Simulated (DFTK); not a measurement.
Set up this calculation in DFTK 0.8.2, as the native input.

```
Task                         : equation of state
Functional                   : PBE
Potentials or basis          : dojo.nc.sr.pbe.v0_4_1.standard.upf (PBE)
Cutoff                       : 1061 eV
k mesh                       : 8 × 8 × 8
Occupations                  : fermi-dirac, width 0.05 eV
Spin                         : no spin polarisation
Valence electrons            : Ge 14
Volume scales                : [0.94, 0.96, 0.98, 1.0, 1.02, 1.04, 1.06]
SCF tolerance on the density : 1e-06
```

Ge:

```
Ge
1.0
     0.00000    2.82891    2.82891
     2.82891    0.00000    2.82891
     2.82891    2.82891    0.00000
Ge
2
Direct
  0.75000 0.75000 0.75000
  0.50000 0.50000 0.50000
```

The input as run:

run.jl

```julia
using DFTK
using PseudoPotentialData
using Unitful, UnitfulAtomic
using LinearAlgebra, Printf
include("save.jl")
disable_threading()

# lattice vectors are the columns
lattice = austrip(1u"Å") * [           0.0        2.82891        2.82891;
                  2.82891            0.0        2.82891;
                  2.82891        2.82891            0.0]
symbols   = [:Ge, :Ge]
positions = [[0.75, 0.75, 0.75],
             [0.5, 0.5, 0.5]]
pseudopotentials = PseudoFamily("dojo.nc.sr.pbe.v0_4_1.standard.upf")
elements = Dict(s => ElementPsp(s, pseudopotentials) for s in unique(symbols))
atoms    = [elements[s] for s in symbols]

build_model(lattice, positions; symmetries=true) =
    model_DFT(lattice, atoms, positions;
              functionals=PBE(),
              temperature=austrip(0.05u"eV"),
              smearing=Smearing.FermiDirac(),
              symmetries)
Ecut  = 39.0  # hartree
kgrid = [8, 8, 8]
tol   = 1e-6
to_GPa = ustrip(uconvert(u"GPa", 1u"hartree/bohr^3"))

results["points"] = []
for scale in [0.94, 0.96, 0.98, 1.0, 1.02, 1.04, 1.06]
    println("\n=== scale = ", scale)
    model = build_model(cbrt(scale) * lattice, positions)
    basis = PlaneWaveBasis(model; Ecut, kgrid)
    t0 = time()
    scfres = self_consistent_field(basis;
                                   tol,
                                   nbandsalg=AdaptiveBands(model; n_bands_converge=19))
    seconds = time() - t0
    @printf "SCF: %d iterations, %.1f s\n" scfres.n_iter seconds
    forces = compute_forces_cart(scfres)
    stress = compute_stresses_cart(scfres)
    @printf "V = %.5f Å^3  F = %.8f Ha  max force = %.5f eV/Å  p = %.4f GPa\n" ustrip(auconvert(u"Å^3", model.unit_cell_volume)) scfres.energies.total ustrip(auconvert(u"eV/Å", maximum(norm, forces))) (-tr(stress) / 3 * to_GPa)
    push!(results["points"], save_scf!(scfres; forces, stress, d=Dict{String,Any}("seconds" => seconds, "n_matvec" => get(scfres, :n_matvec, 0))))
end

# third-order Birch-Murnaghan fit in x = V^(-2/3)
V = [0.94, 0.96, 0.98, 1.0, 1.02, 1.04, 1.06] * abs(det(lattice))
E = [p["total"] for p in results["points"]]
x = V .^ (-2 / 3)
c = [x .^ 0 x x .^ 2 x .^ 3] \ E
Δ = c[3]^2 - 3c[2] * c[4]
if Δ > 0
    x0 = (-c[3] + sqrt(Δ)) / 3c[4]
    B0 = 4 / 9 * x0^(7 / 2) * (2c[3] + 6c[4] * x0)
    @printf "V0 = %.4f Å^3  B0 = %.2f GPa\n" ustrip(auconvert(u"Å^3", x0^(-3 / 2))) B0 * to_GPa
end
```

Potentials or basis: dojo.nc.sr.pbe.v0_4_1.standard.upf (PBE).

Run with:

```sh
$ julia --threads=1 run.jl  # save.jl only writes the numbers to a file and isn't shown; printed stress counts tension as positive; times include loading and compiling
```

Results of the run:

```yaml
Equilibrium_volume: "23.96 Å³/atom (rough: see the caveat)"
Bulk_modulus: 58 GPa (rough)
```

Caveat: the minimum lies near or beyond the end of the volumes run.

Wall time 16 min on 1 thread of Intel(R) Xeon(R) Platinum 8488C (Sapphire Rapids), with other jobs on the host, peak memory 1.9 GiB.
